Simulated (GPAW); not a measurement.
# SiO2 (P6_222) in GPAW: single point with LDA

Aim: the single point of SiO2 with LDA.

Everything below comes from runs of GPAW 26.7.0. Logs are shortened: lines on timing, memory, paths and dates and some standing lists are left out, and cuts for length are marked. The log counts tension as positive stress, the text compression.

## 1. The structure

It takes space group P6_222 (No. 180, hexagonal). Conventional cell: a = 5.061 Å, b = 5.061 Å, c = 5.541 Å, α = 90.00°, β = 90.00°, γ = 120.00°. Si (site symmetry 222) has 4 O at 1.61 Å as nearest neighbours. Around O (site symmetry 2) lie 2 Si at 1.61 Å.

The cell comes from a database or a generator and needn't be the stable form of this composition.

## 2. Single point, LDA

run.py

```python
from ase.dft.bandgap import bandgap
from ase.io import read, write
from ase.units import GPa
from gpaw import GPAW, PW

atoms = read('POSCAR')

calc = GPAW(mode=PW(650),
            xc='LDA',
            kpts={'size': (4, 4, 3), 'gamma': True},
            occupations={'name': 'fermi-dirac', 'width': 0.05},
            nbands=43,
            maxiter=120,
            txt='gpaw.txt')
atoms.calc = calc
energy = atoms.get_potential_energy()
forces = atoms.get_forces()
stress = atoms.get_stress()
calc.write('gs.gpw')
write('result.traj', atoms)
print(f'Energy: {energy:.6f} eV')
print('Forces (eV/A):')
print(forces.round(4))
print('Stress (GPa):', (stress / GPa).round(3))
print('Fermi level:', round(calc.get_fermi_level(), 4), 'eV')
print(f'Gap: {bandgap(calc)[0]:.4f} eV, direct: {bandgap(calc, direct=True)[0]:.4f} eV')
```

POSCAR

```
SiO2
1.0
    5.0610887587      0.0000000000      0.0000000000
   -2.5305443793      4.3830314358      0.0000000000
    0.0000000000      0.0000000000      5.5405014100
Si O
3 6
Direct
    0.5000000000      0.0000000000      0.0000000000
    0.5000000000      0.5000000000      0.3333333333
    0.0000000000      0.5000000000      0.6666666667
    0.4172565700      0.2086282850      0.1666666667
    0.7913717150      0.2086282850      0.8333333333
    0.2086282850      0.4172565700      0.5000000000
    0.5827434300      0.7913717150      0.1666666667
    0.2086282850      0.7913717150      0.8333333333
    0.7913717150      0.5827434300      0.5000000000
```

Potentials or basis: the program's PAW data sets (release 1.2.1) made for this functional, pw.

Started as:

```console
$ OMP_NUM_THREADS=1 python run.py
```

gpaw.txt:

```text
__  _  _
 | _ |_)|_||  |
 |__||  | ||/\| - 26.7.0

Input parameters:
  mode=PW(ecut=650.0),
  kpts=MonkhorstPack(size=(4, 4, 3), gamma=True),
  maxiter=120,
  nbands=43,
  occupations=Occupations(name='fermi-dirac', width=0.05),
  xc=XC(name='LDA')

Diagonalizing LCAO Hamiltonian
Converting LCAO to pw mode

          O

         Si        O
           O      O
               Si
               O
               O

                Si

Atoms  # Å, Bohr magnetons
|   | symbol |         x |        y |        z |    initial magnetic moments |
|---|--------|-----------|----------|----------|-----------------------------|
| 0 |     Si |  2.530544 | 0.000000 | 0.000000 | ( 0.0000,  0.0000,  0.0000) |
| 1 |     Si |  1.265272 | 2.191516 | 1.846834 | ( 0.0000,  0.0000,  0.0000) |
| 2 |     Si | -1.265272 | 2.191516 | 3.693668 | ( 0.0000,  0.0000,  0.0000) |
| 3 |      O |  1.583829 | 0.914424 | 0.923417 | ( 0.0000,  0.0000,  0.0000) |
| 4 |      O |  3.477259 | 0.914424 | 4.617085 | ( 0.0000,  0.0000,  0.0000) |
| 5 |      O |  0.000000 | 1.828849 | 2.770251 | ( 0.0000,  0.0000,  0.0000) |
| 6 |      O |  0.946715 | 3.468607 | 0.923417 | ( 0.0000,  0.0000,  0.0000) |
| 7 |      O | -0.946715 | 3.468607 | 4.617085 | ( 0.0000,  0.0000,  0.0000) |
| 8 |      O |  2.530544 | 2.554183 | 2.770251 | ( 0.0000,  0.0000,  0.0000) |

Unit cell  # Å
| periodic |         x |        y |        z |  lengths |     angles |
|----------|-----------|----------|----------|----------|------------|
|      yes |  5.061089 | 0.000000 | 0.000000 | 5.061089 |  90.000000 |
|      yes | -2.530544 | 4.383031 | 0.000000 | 5.061089 |  90.000000 |
|      yes |  0.000000 | 0.000000 | 5.540501 | 5.540501 | 120.000000 |

Number of symmetries: 4
Symmetry operations  # r_c * U_cc + t_c -> r_c
|   | kind |            matrix            |
|---|------|------------------------------|
| 0 |  E   |  1, 0, 0,  0, 1, 0,  0, 0, 1 |
| 1 |  C2  |  1, 0, 0, -1,-1, 0,  0, 0,-1 |
| 2 |  C2  | -1, 0, 0,  1, 1, 0,  0, 0,-1 |
| 3 |  C2  | -1, 0, 0,  0,-1, 0,  0, 0, 1 |

BZ-sampling:
  Number of BZ points: 48
  Number of IBZ points: 14

  Monkhorst-Pack size: [4, 4, 3]
  Monkhorst-Pack shift: [0.125, 0.125, 0.0]

K-points  # in reciprocal-cell coordinates
|     |                                coordinates |     weight |
|-----|--------------------------------------------|------------|
|   0 | (  0.00000000,   0.00000000,   0.00000000) | 0.02083333 |
|   1 | (  0.00000000,   0.00000000,   0.33333333) | 0.04166667 |
|   2 | (  0.00000000,   0.25000000,   0.00000000) | 0.04166667 |
|   3 | (  0.00000000,   0.25000000,   0.33333333) | 0.08333333 |
|   4 | (  0.00000000,   0.50000000,   0.00000000) | 0.02083333 |
|   5 | (  0.00000000,   0.50000000,   0.33333333) | 0.04166667 |
|   6 | (  0.25000000,   0.00000000,   0.00000000) | 0.08333333 |
|   7 | (  0.25000000,   0.00000000,   0.33333333) | 0.16666667 |
|   8 | (  0.25000000,   0.50000000,   0.00000000) | 0.08333333 |
|   9 | (  0.25000000,   0.50000000,   0.33333333) | 0.16666667 |
| ... |                                            |            |
|  13 | (  0.50000000,   0.50000000,   0.33333333) | 0.08333333 |

Plane wave coefficients: 4667
Cutoff: 650.0 eV

Spin-components: 1 (collinear spins)
Bands:           43
Projectors:      45
Spin-degeneracy: 2
Datatype:        complex128

Parallelization:
  kpt:    1
  domain: 1
  band:   1

Density:
  Valence electrons: 48.0
  Components: 1
  Grid points: [30 30 35]
  Charge: 0.0  # |e|

Potential:
  Grid points: [30 30 35]

species:
  Si:
    name:    Silicon
    Z:       14.0
    valence: 4
    core:    10
    charge:  0.0  # [|e|]
    compensation charges:
      type: gauss
      rc: 0.33  # [Å]
      lmax: 2
    cutoffs:
      filter: 1.86  # [Å]
      core: 2.06  # [Å]
    projectors
    | kind |    occ | energy [eV] | rcut [Å] |
    |------|--------|-------------|----------|
    |   3s |  2.000 |     -10.878 |    1.058 |
    |   3p |  2.000 |      -4.162 |    1.058 |
    |    s |        |      16.334 |    1.058 |
    |    p |        |      23.049 |    1.058 |
    |    d |        |       0.000 |    1.058 |

    Using partial waves for Si as LCAO basis

  O:
    name:    Oxygen
    Z:       8.0
    valence: 6
    core:    2
    charge:  0.0  # [|e|]
    compensation charges:
      type: gauss
      rc: 0.21  # [Å]
      lmax: 2
    cutoffs:
      filter: 1.17  # [Å]
      core: 0.83  # [Å]
    projectors
    | kind |    occ | energy [eV] | rcut [Å] |
    |------|--------|-------------|----------|
    |   2s |  2.000 |     -23.752 |    0.688 |
    |   2p |  4.000 |      -9.195 |    0.598 |
    |    s |        |       3.459 |    0.688 |
    |    p |        |      18.016 |    0.598 |
    |    d |        |       0.000 |    0.619 |

    Using partial waves for O as LCAO basis

Reference energy: -35743.587959  # eV

eigensolver:
  PPCG
  Converge bands: occupied
  niter=2

density mixing:
  MSR1-Mixer
  Pratt-step length: 0.05
  Maximum mixing coefficient: 0.75
  Old densities: 10
  SVD Regularization: 0.005
  Good broyden scale: 1.0
  Trust region scale: 1.0
  Backstep threshold: 4.0
  History deletion threshold: 6.0
  Fourier metric: weight=20.0, sigma=0.015

occupation numbers:
  Fermi-Dirac:
    width: 0.0500  # eV

poisson solver:
  ecut: 5200.0  # eV

xc functional:
  name: None

convergence criteria:
- Maximum [total energy] change in last 3 cyles: 0.0005 eV / valence electron
- Maximum integral of absolute [dens]ity change: 0.0001 electrons / valence electron
- Maximum integral of absolute [eigenst]ate change: 4e-08 eV^2 / valence electron
maximum number of iterations: 120

SCF iterations
|iter     | |      energy | eigst |  dens |
|---------|-|-------------|-------|-------|
|iter:   1| |  -86.978657 | +0.54 |       |
|iter:   2| |  -85.081752 | -1.43 | -0.69 |
|iter:   3| |  -78.285984 | -0.75 | -0.74 |
|iter:   4| |  -78.301056 | -2.82 | -1.39 |
|iter:   5| |  -78.313988 | -3.53 | -1.71 |
|iter:   6| |  -78.314216c| -5.21 | -2.83 |
|iter:   7| |  -78.314235c| -5.95 | -3.34 |
|iter:   8| |  -78.314230c| -6.57 | -3.74 |
|iter:   9| |  -78.314230c| -8.07c| -4.33c|

Converged in 9 steps
Energy contributions relative to reference atoms: (reference = -35743.587959)

Energy contributions:
  Kinetic:          87.430847
  Coulomb:         -80.981771
  Zero:              0.929795
  External:          0.000000
  Xc:              -85.693101
  Entropy:          -0.000000
  Spinorbit:         0.000000
  ----------------------------
  Free energy:     -78.314230
  Extrapolated:    -78.314230

dipole moment: (-5.396230, -9.346549, -11.814784)  # |e|*Ang

Fermi level: 1.667
Eigenvalues  # (at kpt = [0.000, 0.000, 0.000])
| band index |      eig [eV] | occ [0-2] |
|------------|---------------|-----------|
|          0 |       -18.716 |     2.000 |
|        ... |               |           |
|         16 |        -1.289 |     2.000 |
|         17 |        -1.283 |     2.000 |
|         18 |        -1.283 |     2.000 |
|         19 |        -0.538 |     2.000 |
|         20 |        -0.538 |     2.000 |
|         21 |        -0.006 |     2.000 |
[... 8 lines left out ...]
|         30 |        11.328 |     0.000 |
|         31 |        12.362 |     0.000 |
|        ... |               |           |
|         42 |        15.964 |     0.000 |

Gap: 5.486 eV
Transition (v -> c):
  (s=0, k=4, n=23, [0.00, 0.50, 0.00]) -> (s=0, k=0, n=24, [0.00, 0.00, 0.00])
Direct/indirect transitions are different
Direct gap: 5.682 eV
Transition at: (s=0, k=0, n=23, [0.00, 0.00, 0.00])

Forces  # eV/Ang
|        x |        y |        z |
|----------|----------|----------|
| -0.00000 |  0.00000 |  0.00000 |  # Si   0
|  0.00000 |  0.00000 |  0.00002 |  # Si   1
|  0.00000 |  0.00000 | -0.00002 |  # Si   2
| -0.16028 | -0.09252 |  0.00022 |  # O    3
|  0.16028 | -0.09252 | -0.00022 |  # O    4
| -0.00000 | -0.18497 | -0.00000 |  # O    5
|  0.16028 |  0.09252 |  0.00022 |  # O    6
| -0.16028 |  0.09252 | -0.00022 |  # O    7
|  0.00000 |  0.18497 |  0.00000 |  # O    8

Stress tensor  # eV/Ang^3
|         x |         y |        z |
|-----------|-----------|----------|
|  0.001168 | -0.000000 | 0.000000 |
| -0.000000 |  0.001171 | 0.000000 |
|  0.000000 |  0.000000 | 0.001449 |

# Writing to gs.gpw (mode='')
```

It took 49 s on 1 thread of Arm Neoverse V2, shared host; peak memory 0.24 GiB.

What came out:

```
Free energy            : -78.3142 eV
Pressure               : -0.2 GPa
Largest force          : 0.185 eV/Å
Band gap on the k mesh : 5.49 eV, indirect (least direct gap 5.68 eV)
```

Forces on the atoms (eV/Å):
```
Si   0.000  0.000  0.000
Si   0.000  0.000  0.000
Si   0.000  0.000  0.000
O   -0.160 -0.093  0.000
O    0.160 -0.093  0.000
O    0.000 -0.185  0.000
O    0.160  0.093  0.000
O   -0.160  0.093  0.000
O    0.000  0.185  0.000
```

Levels at points of the mesh, in eV from the valence-band top:
```tsv
k point	band 20	band 21	band 22	band 23	band 24	band 25	band 26	band 27	band 28	band 29
(0.00, 0.00, 0.00)	-1.01	-1.01	-0.48	-0.48	-0.20	5.49	8.70	8.70	8.95	8.95
(0.00, 0.50, 0.00)	-1.21	-1.19	-1.02	-0.36	0.00	7.53	8.34	9.35	9.43	9.45
(0.50, 0.50, 0.00)	-1.21	-1.19	-1.02	-0.36	0.00	7.53	8.34	9.35	9.43	9.45
```

Caveat: the k mesh is coarse; the cutoff is short for stress and forces, so pressures can be off by a GPa or more; an odd mesh through Γ misses points on the zone boundary, where band edges often lie. LDA gaps usually lie below the measured ones, often by a third to a half.
